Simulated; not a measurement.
## ScB₂ under strains and displacements

These are results of DFT PBEsol, scalar-relativistic, plane waves, PAW, not measurements.

Plane waves to 420 eV, a k mesh through Γ of 14×14×10 on the computed 3-atom cell and Gaussian smearing (0.10 eV); no spin polarisation.

Reference cell:

```
Sc B
1.0
     3.15000    0.00000    0.00000
    -1.57500    2.72798    0.00000
     0.00000    0.00000    3.52000
Sc B
1 2
Cartesian
  0.0000 0.0000 0.0000
  0.0000 1.8187 1.7600
  1.5750 0.9093 1.7600
```

Each variant moves atoms of this cell by the vectors given, if any (Å), and then applies a symmetric strain (tensor components, Cartesian axes). The reference cell isn't relaxed at this level. Energies are per atom at zero smearing, counted from the lowest variant. Pressure is positive in compression.

1. strain (xx yy zz yz xz xy, %) -2.80 4.12 6.54 0.00 0.00 6.00; moves: Sc1 (0.231, -0.133, 0.000); B2 (-0.289, 0.167, 0.000); B3 (0.058, -0.034, 0.000)
2. strain (xx yy zz yz xz xy, %) 0.45 3.22 9.86 -6.00 -1.65 -5.71; moves: B2 (-0.011, -0.033, 0.304); B3 (0.011, 0.033, -0.304)
3. strain (xx yy zz yz xz xy, %) 3.62 3.64 0.63 -2.00 0.00 0.00; moves: Sc1 (0.000, 0.000, 0.030); B2 (0.000, 0.006, 0.011); B3 (0.000, -0.006, -0.040)

```tsv
result	ΔE (meV/atom)	P (GPa)	largest force (eV/Å)
A	480.3	-5.71	4.22
B	593.6	-9.96	3.40
C	0.0	-17.15	0.51
```

Which variant gave which result?

A is 1, B is 2, C is 3.

Time and hardware: 3 timed runs behind this (PBEsol single point; inputs of 3 atoms) took 21 to 29 s of wall time each, on one thread (processor not recorded). Launch command: `dft run input.yaml --threads 1 --pin off --max-ram 1331MiB --backend cpu --events-out ev --progress --plain --runs-dir out`. The program was a development build.
